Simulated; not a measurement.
# GaAs: a sublattice displacement scan

Aim: for GaAs, measure how stiffly every As atom is held.

Method: DFT r2SCAN, scalar-relativistic, plane waves, PAW.

## (1) The system as given

The structure is cubic, space group F-43m (No. 216). Conventional cell: a = 5.654 Å, b = 5.654 Å, c = 5.654 Å, α = 90.00°, β = 90.00°, γ = 90.00°. Ga (site symmetry -43m) has 4 As at 2.45 Å as nearest neighbours. As (site symmetry -43m) has 4 Ga at 2.45 Å as nearest neighbours.

As a file:

```cif
data_structure
_symmetry_space_group_name_H-M 'P 1'
_symmetry_Int_Tables_number 1
_cell_length_a 3.9978
_cell_length_b 3.9978
_cell_length_c 3.9978
_cell_angle_alpha 60.000
_cell_angle_beta 60.000
_cell_angle_gamma 60.000
_cell_volume 45.18
loop_
_atom_site_label
_atom_site_type_symbol
_atom_site_fract_x
_atom_site_fract_y
_atom_site_fract_z
_atom_site_occupancy
Ga1 Ga 0.00000 0.00000 0.00000 1
As1 As 0.75000 0.75000 0.75000 1
```

No relaxation comes first: the listed cell is the starting point.

## (2) Zero of energy

Reference values: F = -8655.7539 eV; pressure 0.50 GPa; largest force 0.000 eV/Å; gap on the mesh 1.02 eV. It was computed beforehand with the settings of the runs below.

## (3) Next: a sublattice displacement scan

Every As atom is moved by x along the Cartesian unit vector (0.577, -0.577, -0.577); the cell and all other atoms stay fixed. Forces below are components along that vector, summed over the moved atoms.

## (4) x = -0.200 Å

Input file input.yaml:

```yaml
crystal:
  lattice:
    - [0.0, 2.82685, 2.82685]
    - [2.82685, 0.0, 2.82685]
    - [2.82685, 2.82685, 0.0]
  atoms:
    - { symbol: Ga, position: [0.0, 0.0, 0.0] }
    - { symbol: As, position: [0.8112714084, 0.7295761972, 0.7295761972] }
basis:
  ecutwfc: 500
kpoints:
  mp_grid: { grid: [8, 8, 8] }
hamiltonian:
  xc: r2scan
scf:
  occupations: { method: gaussian, width: 0.05 }
output:
  forces: true
  stress: true
  eigenvalues: true
```

Launch:

```
$ dft run input.yaml --threads 1 --pin off --max-ram 2560MiB --backend cpu --events-out ev --progress --plain --runs-dir out
```

## (5) x = 0.150 Å

Edit input.yaml of step 4 so:

```diff
@@ -7,3 +7,3 @@
     - { symbol: Ga, position: [0.0, 0.0, 0.0] }
-    - { symbol: As, position: [0.8112714084, 0.7295761972, 0.7295761972] }
+    - { symbol: As, position: [0.7040464437, 0.7653178521, 0.7653178521] }
 basis:
```

## (6) x = -0.100 Å

Edit input.yaml of step 5 so:

```diff
@@ -7,3 +7,3 @@
     - { symbol: Ga, position: [0.0, 0.0, 0.0] }
-    - { symbol: As, position: [0.7040464437, 0.7653178521, 0.7653178521] }
+    - { symbol: As, position: [0.7806357042, 0.7397880986, 0.7397880986] }
 basis:
```

## (7) x = 0.050 Å

Edit input.yaml of step 6 so:

```diff
@@ -7,3 +7,3 @@
     - { symbol: Ga, position: [0.0, 0.0, 0.0] }
-    - { symbol: As, position: [0.7806357042, 0.7397880986, 0.7397880986] }
+    - { symbol: As, position: [0.7346821479, 0.7551059507, 0.7551059507] }
 basis:
```

## (8) Point x = 0.200 Å

Edit input.yaml of step 7 so:

```diff
@@ -7,3 +7,3 @@
     - { symbol: Ga, position: [0.0, 0.0, 0.0] }
-    - { symbol: As, position: [0.7346821479, 0.7551059507, 0.7551059507] }
+    - { symbol: As, position: [0.6887285916, 0.7704238028, 0.7704238028] }
 basis:
```

## (9) At x = -0.150 Å

Edit input.yaml of step 8 so:

```diff
@@ -7,3 +7,3 @@
     - { symbol: Ga, position: [0.0, 0.0, 0.0] }
-    - { symbol: As, position: [0.6887285916, 0.7704238028, 0.7704238028] }
+    - { symbol: As, position: [0.7959535563, 0.7346821479, 0.7346821479] }
 basis:
```

## (10) Point x = 0.100 Å

Edit input.yaml of step 9 so:

```diff
@@ -7,3 +7,3 @@
     - { symbol: Ga, position: [0.0, 0.0, 0.0] }
-    - { symbol: As, position: [0.7959535563, 0.7346821479, 0.7346821479] }
+    - { symbol: As, position: [0.7193642958, 0.7602119014, 0.7602119014] }
 basis:
```

## (11) At x = -0.050 Å

Edit input.yaml of step 10 so:

```diff
@@ -7,3 +7,3 @@
     - { symbol: Ga, position: [0.0, 0.0, 0.0] }
-    - { symbol: As, position: [0.7193642958, 0.7602119014, 0.7602119014] }
+    - { symbol: As, position: [0.7653178521, 0.7448940493, 0.7448940493] }
 basis:
```

## (12) Point x = 0.175 Å

Edit input.yaml of step 11 so:

```diff
@@ -7,3 +7,3 @@
     - { symbol: Ga, position: [0.0, 0.0, 0.0] }
-    - { symbol: As, position: [0.7653178521, 0.7448940493, 0.7448940493] }
+    - { symbol: As, position: [0.6963875177, 0.7678708274, 0.7678708274] }
 basis:
```

(Steps that only read results are left out.)

What does the calculation give?

As calculated:

| quantity | value |
| --- | --- |
| force constant along x, over ±0.050 Å | 9.52 eV/Å² |

In words: The restoring force grows by 9.52 eV/Å per Å near the site. No sampled point lies below the undisturbed cell. The well is lopsided: x = 0.200 Å costs 235 meV against 151 meV on the other side, and the dearer side brings atoms closer together. The gap on the mesh stays between 0.35 and 1.02 eV.

Time and hardware: 10 of the runs behind this (r2SCAN single point; inputs of 2 atoms) needed 5.2 to 21 s of wall time each (median 5.5 s), on one thread of AMD EPYC (Zen 3) or Intel Xeon 6975P-C (Granite Rapids). The hosts were shared, and the program was a development build.
